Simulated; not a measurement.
**CdCO3: vibrations at Γ and dielectric response**

How strongly does the known phase of CdCO3 (R-3c) with 10 atoms a cell screen an electric field, and what charges do its ions carry when they move? Which modes has it at Γ?

Program: an electronic-structure code. Linear response, PAW datasets, plane waves. (Simulation; spin polarisation is off.)

**1. Starting point**

The cell was relaxed beforehand with PBEsol.

The symmetry is R-3c (No. 167, trigonal); a = 4.942 Å, c = 16.192 Å in the conventional setting, 11.42 Å³ an atom. Near Cd stand 6 O at 2.29 Å; near C stand 3 O at 1.29 Å; near O stand 1 C at 1.29 Å.

Coordinates:

```cif
data_structure
_symmetry_space_group_name_H-M 'R-3c:H'
_symmetry_Int_Tables_number 167
_cell_length_a 4.9418
_cell_length_b 4.9418
_cell_length_c 16.1921
_cell_angle_alpha 90.000
_cell_angle_beta 90.000
_cell_angle_gamma 120.000
_cell_volume 342.46
loop_
_atom_site_label
_atom_site_type_symbol
_atom_site_symmetry_multiplicity
_atom_site_Wyckoff_symbol
_atom_site_fract_x
_atom_site_fract_y
_atom_site_fract_z
_atom_site_occupancy
Cd1 Cd 6 b 0.00000 0.00000 0.50000 1
C1 C 6 a 0.33333 0.66667 0.41667 1
O1 O 18 e 0.59440 0.66667 0.41667 1
```

**2. Zone-centre modes, PBEsol**

File input.yaml:

```yaml
crystal:
  lattice:
    - [2.470912482, 1.4265819867, 5.3973588365]
    - [-2.470912482, 1.4265819867, 5.3973588365]
    - [0.0, -2.8531639732, 5.3973588365]
  atoms:
    - { symbol: Cd, position: [0.0, 0.0, 0.0] }
    - { symbol: Cd, position: [0.5, 0.5, 0.5] }
    - { symbol: C, position: [0.25, 0.25, 0.25] }
    - { symbol: C, position: [0.75, 0.75, 0.75] }
    - { symbol: O, position: [0.5110652028, 0.9889347972, 0.25] }
    - { symbol: O, position: [0.25, 0.5110652028, 0.9889347972] }
    - { symbol: O, position: [0.9889347972, 0.25, 0.5110652028] }
    - { symbol: O, position: [0.4889347972, 0.0110652028, 0.75] }
    - { symbol: O, position: [0.75, 0.4889347972, 0.0110652028] }
    - { symbol: O, position: [0.0110652028, 0.75, 0.4889347972] }
kpoints:
  mp_grid: { grid: [6, 6, 6] }
hamiltonian:
  xc: pbesol
scf:
  occupations: { method: fixed }
phonons:
  method: dfpt
  dielectric: true
  qpoints: [[0, 0, 0]]
  rigid_motions: translations
```

The run is started by

```bash
$ dft run input.yaml --threads 4 --pin off --max-ram 9216MiB --backend cpu --events-out ev --progress --plain --runs-dir out
```

What it wrote:

```text
Warning: RAYON_NUM_THREADS=4 ignored (pool sized by the plan → 4); use --threads N
Engine: dft, x86_64-unknown-linux-gnu
Pseudopotentials: kind: paw
Pseudopotential: Cd, paw, valence charge 20, recommended cutoff 420 eV (normal), Cd.paw
Pseudopotential: C, paw, valence charge 4, recommended cutoff 420 eV (normal), C.paw
Pseudopotential: O, paw, valence charge 6, recommended cutoff 420 eV (normal), O.paw
Functional definition: PBEsol
  exchange = pbesol_x
  correlation = pbesol_c
Crystal: 10 atoms, lattice volume = 114.153 Å³
Basis set: ecut = 420 eV, 2233 PW (Γ), exchange–correlation on 96×96×96 points (8 copies of the dense FFT grid, shifted against one another)
Bands: 52, of which v1, the nominal top of the filled ones, is band 42 counted from 1 (41 counted from 0)
Symmetry: 12 space group operations
k-points: 112 of 216 (irreducible under 1 space group operation, time reversal used)
Non-local potential: Cd, projectors of the file, l = 0: 3, l = 1: 2, l = 2: 2, l = 3: 1
Non-local potential: C, projectors of the file, l = 0: 2, l = 1: 2, l = 2: 1
Non-local potential: O, projectors of the file, l = 0: 2, l = 1: 2, l = 2: 1
PAW form: soft (Blöchl's): semilocal exchange-correlation on the pseudo side does not see the compensation charge
PAW frozen core: Cd, regenerated for the run's functional, and the local potential with it (the file was generated under x = pbe(κ = 0.804, μ = 0.2195149727645171), c = pbe(β = 0.06672455060314922))
PAW frozen core: C, regenerated for the run's functional, and the local potential with it (the file was generated under x = pbe(κ = 0.804, μ = 0.2195149727645171), c = pbe(β = 0.06672455060314922))
PAW frozen core: O, regenerated for the run's functional, and the local potential with it (the file was generated under x = pbe(κ = 0.804, μ = 0.2195149727645171), c = pbe(β = 0.06672455060314922))
PAW one-centre angular grid: Cd, 590 points (default); XC on 64 Gauss nodes
PAW one-centre angular grid: C, 110 points (default); XC on 64 Gauss nodes
PAW one-centre angular grid: O, 110 points (default); XC on 64 Gauss nodes
Initial density: superposition of atomic densities (neutral atoms: chi_scale 0, normalization atom), corrected by the library's trained network
Initial wavefunctions: pseudopotential atomic-orbital guess
Functional: x = pbesol(κ = 0.804, μ = 0.12345679012345678), c = pbesol(β = 0.046)
SCF iter   1: F=—  HF=-20225.364327 eV  |F-HF|=—  |Δ(HF+E_count)|=         —  Δρ=1.28e-2  dr2=1.40e-1  ethr=1.77e-3  ⟨swp⟩=5.5  Hψ=20134  notcnv=0  defer=887
preconditioner: auto → Resta (q_TF=auto, 2.592 Å⁻¹)  ε∞=4.5  [insulator: Δε(μ)=2.674 eV  Ē_g=15.293 eV  n_scr=34 (ndim 8)  ℏωp=28.7 eV  f_vac=0.070  ε∞_Penn≈4.5]
SCF iter   2: F=—  HF=-20225.324384 eV  |F-HF|=—  |Δ(HF+E_count)|=   3.99e-2  Δρ=2.53e-3  dr2=7.28e-3  ethr=1.67e-4  ⟨swp⟩=2.0  Hψ=10122  notcnv=0  defer=893
SCF iter   3: F=—  HF=-20225.323575 eV  |F-HF|=—  |Δ(HF+E_count)|=   8.09e-4  Δρ=1.10e-3  dr2=1.35e-3  ethr=8.66e-6  ⟨swp⟩=2.0  Hψ=9196  notcnv=0  defer=896
SCF iter   4: F=—  HF=-20225.323675 eV  |F-HF|=—  |Δ(HF+E_count)|=   9.99e-5  Δρ=3.10e-4  dr2=7.82e-5  ethr=1.60e-6  ⟨swp⟩=2.0  Hψ=8626  notcnv=0  defer=896
SCF iter   5: F=—  HF=-20225.323728 eV  |F-HF|=—  |Δ(HF+E_count)|=   5.29e-5  Δρ=8.29e-5  dr2=6.15e-6  ethr=9.32e-8  ⟨swp⟩=2.7  Hψ=9995  notcnv=0  defer=609
SCF iter   6: F=—  HF=-20225.323621 eV  |F-HF|=—  |Δ(HF+E_count)|=   1.07e-4  Δρ=2.25e-5  dr2=4.29e-7  ethr=7.33e-9  ⟨swp⟩=2.0  Hψ=8563  notcnv=0  defer=572
SCF iter   7: F=—  HF=-20225.323622 eV  |F-HF|=—  |Δ(HF+E_count)|=   9.20e-7  Δρ=3.80e-6  dr2=1.63e-8  ethr=5.11e-10  ⟨swp⟩=2.0  Hψ=8859  notcnv=0  defer=572
SCF iter   8: F=—  HF=-20225.323622 eV  |F-HF|=—  |Δ(HF+E_count)|=   2.02e-8  Δρ=1.05e-6  dr2=1.49e-9  ethr=1.94e-11  ⟨swp⟩=2.0  Hψ=8392  notcnv=0  defer=572
SCF iter   9: F=-20225.323622 eV  HF=-20225.323622 eV  |F-HF|=5.82e-11  |Δ(HF+E_count)|=   2.06e-9  Δρ=2.53e-7  dr2=5.86e-11  ethr=1.00e-12  ⟨swp⟩=13.4  Hψ=39054  notcnv=0
SCF 1 converged in 9 iterations: F = -20225.323622 eV  dr2 = 5.86e-11
NSCF: frozen V_eff on 6 k-points
DFPT response loops at Γ: preconditioner auto → Resta (q_TF=auto, 2.592 Å⁻¹)  ε∞=4.6 (no band partly filled); β = 1.00, the filter's whole step (`scf.mixing.beta` (0.50) is not read by the response loops at its default; to damp them type it under 1.00, their step now; it binds the ground state too); Broyden in place of MSR1
SCF converged after 9 iterations
Free energy (F): -20225.323622 eV
Harris-Foulkes:  -20225.323622 eV  (|F-HF|=5.82e-11)
Internal energy: -20225.323622 eV  (E = F + TS)
E sigma→0 (E₀):  -20225.323622 eV
Fermi energy:    7.223793 eV
--- Per-component energies (eV) ---
  E_band       = -1042.281341
  E_kinetic    = 2239.947939
  E_local      = -9256.754191  (includes V_loc(G=0)·N_el)
  E_nonlocal   = 425.127119
  E_hartree    = 3990.126840
  E_xc         = -876.150189
  E_vxc        = -1111.912944  (∫ρ·V_xc dr)
  E_paw        = -9140.642216  (= ΣΔE_a)
  E_vpaw       = -1318.957678  (= ΣTr[D̂ρ^β])
  E_aug_tail   = 0.014850  (compensation charges beyond the density's cutoff)
  E_ewald      = -7607.931623
  E_core_change = 0.937848  (= ΣΔE_core)
  E_smearing   = -0.000000  (= −TS)
  E_closure    = -0.000000  (closes the sum)
  Σ components = -20225.323622   (vs F -20225.323622, Δ=0.00e0)
--- Band table (eV; the first three rows and the last of 112) ---
  k-point 0: bands = ["-92.8487", "-92.8486", "-53.9941", "-53.9941", "-53.9936", "-53.9936", "-53.9606", "-53.9595", "-15.0522", "-14.7527", "-11.7911", "-11.7911", "-11.6357", "-11.6357", "-1.7598", "-1.3148", "-0.7433", "-0.7433", "-0.4120", "0.3167", "0.3167", "0.4052", "0.4052", "0.9192", "0.9192", "1.1061", "1.1061", "1.1276", "1.4337", "1.8577", "2.9872", "2.9872", "4.5981", "4.5981", "5.1166", "5.3049", "5.3049", "5.8958", "5.9211", "5.9211", "6.2987", "6.2987", "10.0255", "11.4586", "12.1742", "15.0062", "15.7640", "16.8820", "16.8820", "17.4170", "17.4170", "18.1259"]
  k-point 1: bands = ["-92.8487", "-92.8486", "-53.9941", "-53.9941", "-53.9936", "-53.9936", "-53.9605", "-53.9596", "-15.0158", "-14.7621", "-11.7940", "-11.7865", "-11.6837", "-11.6568", "-1.6228", "-1.4603", "-0.6313", "-0.5873", "-0.2783", "0.1824", "0.2336", "0.3464", "0.5830", "0.8981", "0.9692", "1.1108", "1.1308", "1.1967", "1.4686", "1.8796", "2.8715", "2.9139", "4.2784", "4.3107", "5.1352", "5.1843", "5.5048", "5.6490", "5.9014", "5.9057", "6.1795", "6.5573", "10.5054", "11.5167", "12.3246", "15.0781", "15.4545", "16.2258", "16.8964", "17.0493", "17.3924", "18.2711"]
  k-point 2: bands = ["-92.8487", "-92.8486", "-53.9940", "-53.9940", "-53.9937", "-53.9937", "-53.9603", "-53.9598", "-14.9306", "-14.7908", "-11.8082", "-11.7784", "-11.7673", "-11.7040", "-1.5346", "-1.4389", "-0.4493", "-0.3585", "-0.1234", "-0.0023", "0.3068", "0.4641", "0.8182", "0.8652", "0.9048", "1.0780", "1.2529", "1.3121", "1.6106", "1.8721", "2.5000", "2.6264", "3.8305", "3.8933", "4.7810", "4.9821", "5.2909", "5.7482", "5.8674", "5.9362", "6.3914", "6.8686", "11.5255", "11.7414", "12.4865", "14.0143", "15.6140", "16.0175", "16.3777", "16.7939", "17.2386", "17.4492"]
  k-point 111: bands = ["-92.8486", "-92.8486", "-53.9938", "-53.9938", "-53.9938", "-53.9938", "-53.9600", "-53.9600", "-14.9048", "-14.9048", "-11.7145", "-11.7145", "-11.7145", "-11.7145", "-1.6666", "-1.6666", "-0.4287", "-0.4287", "-0.4287", "-0.4287", "0.5007", "0.5007", "0.7932", "0.7932", "0.7932", "0.7932", "1.6144", "1.6144", "1.9965", "1.9965", "1.9965", "1.9965", "5.4784", "5.4784", "5.4784", "5.4784", "5.5164", "5.5164", "5.6766", "5.6766", "5.6766", "5.6766", "10.6889", "10.6889", "13.2239", "13.2239", "17.0437", "17.0437", "17.0634", "17.0634", "17.0634", "17.0634"]
--- Phonons (Γ-DFPT): 7 representative perturbations + reference, on 112 of 216 k-points (Σ response iterations 27) ---
  k mesh reduced under 1 symmetry operation, with k and −k counted as one. Each operation leaves every solved perturbation unchanged. A smaller set is not considered because the run solves the response to a homogeneous field
  ASR residual: 5.058e-5 → 0.000e0 eV/Å²; symmetrization residual: 1.190e-5 eV/Å²
  ASR residual per site (eV/Å²): 3.58e-5 3.58e-5 5.06e-5 5.06e-5 4.95e-5 4.39e-5 4.39e-5 4.95e-5 4.39e-5 4.39e-5
  Γ frequencies (cm⁻¹): 0.00 0.00 0.00 89.81 109.40 109.40 150.07 150.07 158.37 158.37 164.50 196.58 257.71 257.71 271.72 271.72 305.89 362.59 688.80 688.80 696.21 696.21 815.22 819.70 1075.46 1076.80 1382.41 1382.41 1385.60 1385.60
  ε∞ (high-frequency dielectric tensor):
        3.719923     0.000000     0.000000
        0.000000     3.719923    -0.000000
       -0.000000    -0.000000     2.810958
  ε⁰ (static dielectric tensor: ions relaxed, cell fixed):
       10.056440     0.000000    -0.000000
        0.000000    10.056440     0.000000
       -0.000000     0.000000    11.128017
  ε⁰ − ε∞ (ionic part):
        6.336516     0.000000    -0.000000
        0.000000     6.336516     0.000000
       -0.000000     0.000000     8.317059
  softest optical mode at Γ: 89.81 cm⁻¹; the repairs (sum rule, projections) moved no ω² at Γ by more than (3.04 cm⁻¹)²
  Born effective charges Z* (e; rows j = field, columns β = displacement):
    site 0:
         2.62583    0.16844   -0.00000
        -0.16844    2.62583   -0.00000
         0.00000   -0.00000    2.43862
    site 1:
         2.62583   -0.16844    0.00000
         0.16844    2.62583   -0.00000
        -0.00000   -0.00000    2.43862
    site 2:
         3.43096    0.00000    0.00000
        -0.00000    3.43096   -0.00000
         0.00000   -0.00000    0.12147
    site 3:
         3.43096    0.00000    0.00000
        -0.00000    3.43096   -0.00000
         0.00000   -0.00000    0.12147
    site 4:
        -2.84591    0.00000    0.00000
        -0.00000   -1.19195   -0.28569
         0.00000   -0.21338   -0.85336
    site 5:
        -1.60544    0.71619    0.24742
         0.71619   -2.43242    0.14285
         0.18479    0.10669   -0.85336
    site 6:
        -1.60544   -0.71619   -0.24742
        -0.71619   -2.43242    0.14285
        -0.18479    0.10669   -0.85336
    site 7:
        -2.84591    0.00000    0.00000
        -0.00000   -1.19195   -0.28569
         0.00000   -0.21338   -0.85336
    site 8:
        -1.60544    0.71619    0.24742
         0.71619   -2.43242    0.14285
         0.18479    0.10669   -0.85336
    site 9:
        -1.60544   -0.71619   -0.24742
        -0.71619   -2.43242    0.14285
        -0.18479    0.10669   -0.85336
  Z* charge neutrality: 1.013e-4 e pre-enforcement
  k-mesh period / interband length: 29.7 Å / 1.28 Å = 23.20 at k = (0.0000, 0.0000, 0.0000), direct gap 3.727 eV — 14 or more, which is no proof of convergence
  optical modes at Γ without the LO–TO term, one row a degenerate level:
      ω (cm⁻¹)  modes    IR ((D/Å)²/amu)
         89.81      1             3.2342
        109.40      2             1.5528
        150.07      2             7.0183
        158.37      2             0.0000
        164.50      1             0.0000
        196.58      1             0.0000
        257.71      2             0.0000
        271.72      2            11.2272
        305.89      1             3.8373
        362.59      1             0.0000
        688.80      2             0.0000
        696.21      2             0.9237
        815.22      1             2.1208
        819.70      1             0.0000
       1075.46      1             0.0000
       1076.80      1             0.0000
       1382.41      2           158.4781
       1385.60      2             0.0000
  optical modes at Γ + LO–TO along q̂ = [1.0000, 0.0000, 0.0000]:
      ω (cm⁻¹)  modes    IR ((D/Å)²/amu)
         89.81      1             3.2342
        109.40      1             0.7764
        114.32      1             0.0581
        150.07      1             3.5091
        158.37      2             0.0000
        164.50      1             0.0000
        181.08      1             1.0312
        196.58      1             0.0000
        257.71      2             0.0000
        271.72      1             5.6136
        305.89      1             3.8373
        321.03      1             5.4814
        362.59      1             0.0000
        688.80      2             0.0000
        696.21      1             0.4618
        697.64      1             0.3401
        815.22      1             2.1208
        819.70      1             0.0000
       1075.46      1             0.0000
       1076.80      1             0.0000
       1382.41      1            79.2390
       1385.60      2             0.0000
       1522.67      1            82.6892
  optical modes at Γ + LO–TO along q̂ = [0.0000, 1.0000, 0.0000]:
      ω (cm⁻¹)  modes    IR ((D/Å)²/amu)
         89.81      1             3.2342
        109.40      1             0.7764
        114.32      1             0.0581
        150.07      1             3.5091
        158.37      2             0.0000
        164.50      1             0.0000
        181.08      1             1.0312
        196.58      1             0.0000
        257.71      2             0.0000
        271.72      1             5.6136
        305.89      1             3.8373
        321.03      1             5.4814
        362.59      1             0.0000
        688.80      2             0.0000
        696.21      1             0.4618
        697.64      1             0.3401
        815.22      1             2.1208
        819.70      1             0.0000
       1075.46      1             0.0000
       1076.80      1             0.0000
       1382.41      1            79.2390
       1385.60      2             0.0000
       1522.67      1            82.6892
  optical modes at Γ + LO–TO along q̂ = [0.0000, 0.0000, 1.0000]:
      ω (cm⁻¹)  modes    IR ((D/Å)²/amu)
        109.40      2             1.5528
        150.07      2             7.0183
        153.53      1             1.5895
        158.37      2             0.0000
        164.50      1             0.0000
        196.58      1             0.0000
        257.71      2             0.0000
        271.72      2            11.2272
        352.01      1             5.1264
        362.59      1             0.0000
        688.80      2             0.0000
        696.21      2             0.9237
        819.70      1             0.0000
        824.52      1             2.4764
       1075.46      1             0.0000
       1076.80      1             0.0000
       1382.41      2           158.4781
       1385.60      2             0.0000
--- Phonons (arbitrary-q DFPT): 1 explicit q-point ---
  q = [0, 0, 0] (of the zone-centre solve; hermiticity 2.49e-7, symmetrization 9.80e-8): -0.00 -0.00 0.00 89.81 109.40 109.40 150.07 150.07 158.37 158.37 164.50 196.58 257.71 257.71 271.72 271.72 305.89 362.59 688.80 688.80 696.21 696.21 815.22 819.70 1075.46 1076.80 1382.41 1382.41 1385.60 1385.60
  sum rule: each row above includes the acoustic sum rule's correction from the zone centre's row sums; it moved no ω² by more than (1.07 cm⁻¹)²
```

It took 3 min on 4 threads of an x86-64 CPU, shared host; peak memory 2.8 GiB.

ε∞ along the axes: 3.72, 3.72, 2.81. Mean Born charges: Cd +2.56, C +2.33, O -1.63 e.

The optical modes at Γ (transverse set):

```
frequency (cm⁻¹)  modes  IR strength ((D/Å)²/amu)  IR active
              90      1                      3.23        yes
             109      2                      1.55        yes
             150      2                      7.02        yes
             158      2                      0.00         no
             164      1                      0.00         no
             197      1                      0.00         no
             258      2                      0.00         no
             272      2                     11.23        yes
             306      1                      3.84        yes
             363      1                      0.00         no
             689      2                      0.00         no
             696      2                      0.92        yes
             815      1                      2.12        yes
             820      1                      0.00         no
            1075      1                      0.00         no
            1077      1                      0.00         no
            1382      2                    158.48        yes
            1386      2                      0.00         no
```

IR line (cm⁻¹) (relative intensity): 90 (2), 109 (1), 150 (4), 272 (7), 306 (2), 696 (1), 815 (1), 1382 (100)

(Continued in part 2 of 2.)
